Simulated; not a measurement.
# GaFe3: properties at the relaxed cell

The task here is to estimate one member of a computed series from the others.

Computed with an electronic-structure code (DFT r2SCAN, scalar-relativistic, plane waves, PAW, unless a step's input says otherwise).

1 further run of the same task is left out (set aside as unsound or not needed). Runs told in other sessions of the task aren't counted.

### The system as given

Symmetry: Pm-3m, No. 221, cubic system. The conventional cell has a = 3.641 Å, b = 3.641 Å, c = 3.641 Å, α = 90.00°, β = 90.00°, γ = 90.00°. Around Ga (site symmetry m-3m) lie 12 Fe at 2.57 Å. Around Fe (site symmetry 4/mmm) lie 4 Ga at 2.57 Å and 8 Fe at 2.57 Å.

As a file:

```
Ga Fe
1.0
     3.64078    0.00000    0.00000
     0.00000    3.64078    0.00000
     0.00000    0.00000    3.64078
Ga Fe
1 3
Direct
  0.00000 0.00000 0.00000
  0.00000 0.50000 0.50000
  0.50000 0.00000 0.50000
  0.50000 0.50000 0.00000
```

It is the result of an earlier relaxation at this level (volume 12.06 Å³/atom; gap on the mesh: none (metal), site moments up to 2.6 μB).

The first run:

The input, input.yaml:

```yaml
crystal:
  lattice:
    - [3.6039994487, 0.0, 0.0]
    - [0.0, 3.6039994487, 0.0]
    - [0.0, 0.0, 3.6039994487]
  atoms:
    - { symbol: Ga, position: [0.0, 0.0, 0.0], spin: -0.19 }
    - { symbol: Fe, position: [0.0, 0.5, 0.5], spin: 2.85 }
    - { symbol: Fe, position: [0.5, 0.0, 0.5], spin: 2.85 }
    - { symbol: Fe, position: [0.5, 0.5, 0.0], spin: 2.85 }
basis:
  ecutwfc: 500
kpoints:
  mp_grid: { grid: [12, 12, 12] }
hamiltonian:
  xc: r2scan
scf:
  occupations: { method: gaussian, width: 0.1 }
output:
  forces: true
  stress: true
  eigenvalues: true
  populations: true
magnetization:
  spin_polarized: true
```

The run is started by

```console
dft run input.yaml --threads 1 --pin off --max-ram 2560MiB --backend cpu --events-out ev --progress --plain --runs-dir out
```

Steps of the session up to this table: Point at V/V0 = 0.97; Point at V/V0 = 1.03; Volume × 0.94; Volume × 1.06; The cell scaled to 0.91 of its volume; The cell scaled to 1.10 of its volume; Point at V/V0 = 0.88.

One table of the session follows, with a row left open; its other results are not shown here.

It belongs to the step «Equation of state». 

| volume (Å³/atom) | energy above the lowest point (meV/atom) | pressure (GPa) | largest moment (μB) |
| --- | --- | --- | --- |
| 10.617 | 122.4 | 30.80 | 2.47 |
| 10.979 | 64.2 | 20.96 | 2.50 |
| 11.341 | 26.6 | 12.66 | 2.53 |
| 11.703 | 6.1 | 5.74 | 2.56 |
| 12.065 | 0.0 | 0.00 | 2.59 |
| 12.427 | ? | ? | ? |
| 12.789 | 20.5 | -8.20 | 2.69 |
| 13.271 | 51.2 | -11.97 | 2.77 |

Estimate the missing values for volume (Å³/atom) = 12.427.

Worked estimate for «energy above the lowest point (meV/atom)». A straight line through the neighbours (12.065, 0.0) and (12.789, 20.5) gives 0.0 + (20.5 − 0.0) × (12.427 − 12.065) / (12.789 − 12.065) = 10.2; a parabola fitted to 4 rows on both sides gives 5.9.

The run gave: energy above the lowest point (meV/atom): 5.7; pressure (GPa): -4.63; largest moment (μB): 2.64. In «energy above the lowest point (meV/atom)» the line misses by +4.5 and the parabola by +0.2.

To keep in mind: Other magnetic orders or occupations could lie lower; they were not searched in full. Warnings in the runs' records: stability check not made.

Wall times with 4 atoms in the input, where recorded: r2SCAN single point (7 runs), 96 s to 3 min each; r2SCAN cell relaxation, 15 min. They ran on one thread of Arm Neoverse V1 or Intel Xeon at 2.5 GHz (Skylake/Cascade Lake). The times give a sense of scale, and aren't a controlled comparison. The hosts were shared, and the program was a development build.
